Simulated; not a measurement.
# LaSi (Cmcm): equation of state

The task here is to estimate one member of a computed series from the others.

Computed with an electronic-structure code (DFT r²SCAN, scalar-relativistic, plane waves, PAW, unless a step's input says otherwise).

1 further run of the same task is left out (it didn't finish).

### The starting structure

Symmetry: Cmcm, No. 63, orthorhombic system. The conventional cell has a = 4.612 Å, b = 13.486 Å, c = 6.641 Å, α = 90.00°, β = 90.00°, γ = 90.00°. La (site symmetry m2m) has 6 Si at 3.18 to 3.24 Å as nearest neighbours. Around La (site symmetry m2m) lie 8 Si at 3.15 to 3.24 Å and 5 La at 3.59 to 3.80 Å. Si (site symmetry m) is surrounded by 2 Si at 2.47 to 2.60 Å and 7 La at 3.15 to 3.24 Å.

As a file:

```cif
data_structure
_symmetry_space_group_name_H-M 'P 1'
_symmetry_Int_Tables_number 1
_cell_length_a 7.1265
_cell_length_b 7.1265
_cell_length_c 6.6409
_cell_angle_alpha 90.000
_cell_angle_beta 90.000
_cell_angle_gamma 142.239
_cell_volume 206.54
loop_
_atom_site_label
_atom_site_type_symbol
_atom_site_fract_x
_atom_site_fract_y
_atom_site_fract_z
_atom_site_occupancy
La1 La 0.27531 0.72469 0.25000 1
La2 La 0.72469 0.27531 0.75000 1
La3 La 0.55095 0.44905 0.25000 1
La4 La 0.44905 0.55095 0.75000 1
Si1 Si 0.09119 0.90881 0.93626 1
Si2 Si 0.90881 0.09119 0.06374 1
Si3 Si 0.90881 0.09119 0.43626 1
Si4 Si 0.09119 0.90881 0.56374 1
```

An earlier run at r²SCAN left this cell at 25.817 Å³/atom and -0.01 GPa (8×8×4 mesh).

Volume factors to run: 0.980, 1.020, 0.960, 1.040, 1.070.

The first run:

Input file input.yaml:

```yaml
crystal:
  lattice:
    - [2.2906242547, -6.6978469272, 0.0]
    - [2.2906242547, 6.6978469272, 0.0]
    - [0.0, 0.0, 6.5963779438]
  atoms:
    - { symbol: La, position: [0.2753074528, 0.7246925472, 0.25] }
    - { symbol: La, position: [0.7246925472, 0.2753074528, 0.75] }
    - { symbol: La, position: [0.550946863, 0.449053137, 0.25] }
    - { symbol: La, position: [0.449053137, 0.550946863, 0.75] }
    - { symbol: Si, position: [0.0911934371, 0.9088065629, 0.9362648229] }
    - { symbol: Si, position: [0.9088065629, 0.0911934371, 0.0637351771] }
    - { symbol: Si, position: [0.9088065629, 0.0911934371, 0.4362648229] }
    - { symbol: Si, position: [0.0911934371, 0.9088065629, 0.5637351771] }
basis:
  ecutwfc: 500
  ecutrho_ratio: 4
kpoints:
  mp_grid: { grid: [8, 8, 4] }
hamiltonian:
  xc: r2scan
scf:
  occupations: { method: gaussian, width: 0.05 }
output:
  forces: true
  stress: true
  eigenvalues: true
relax:
  f_tol: 0.01
  max_steps: 40
  cell: { stress_tol: 0.1, fix: [volume] }
```

On the command line:

```sh
dft run input.yaml --threads 4 --pin off --max-ram 8192MiB --backend cpu --events-out ev --progress --plain --runs-dir out
```

Steps of the session up to this table: Scaling the volume by 0.980; At 1.020 of the relaxed volume; Volume × 0.960; Volume × 1.040; Scaling the volume by 1.070.

One table of the session follows, with a row left open; its other results are not shown here.

```
volume (Å³/atom)  energy (meV/atom)  pressure (GPa)
          24.784               8.67            2.74
          25.301                  ?               ?
          25.817               0.00           -0.01
          26.334               2.09           -1.28
          26.850               8.08           -2.44
          27.624              23.63           -3.98
```

**Question.** Estimate the row for volume (Å³/atom) = 25.301.

Worked estimate for «energy (meV/atom)». A straight line through the neighbours (24.784, 8.67) and (25.817, 0.00) gives 8.67 + (0.00 − 8.67) × (25.301 − 24.784) / (25.817 − 24.784) = 4.33; a parabola fitted to 3 rows on both sides gives 2.19.

**Answer.** energy (meV/atom): 2.15; pressure (GPa): 1.34. In «energy (meV/atom)» the line misses by +2.18 and the parabola by +0.04.

volume (Å³/atom), energy (meV/atom) and a bar:
```
    24.78        8.7 ###########
    25.30        2.1 ###
    25.82        0.0 
    26.33        2.1 ###
    26.85        8.1 ##########
    27.62       23.6 ##############################
```

Wall time of the runs with 8 atoms in the input, where recorded: r2SCAN fixed-volume relaxation (5 runs), 22 to 27 s each; r2SCAN single point, 34 s. They ran on 4 threads of AMD EPYC 9R45 (Zen 5). Each time covers all that its run computed. The hosts were shared with other jobs. The program was a development build.
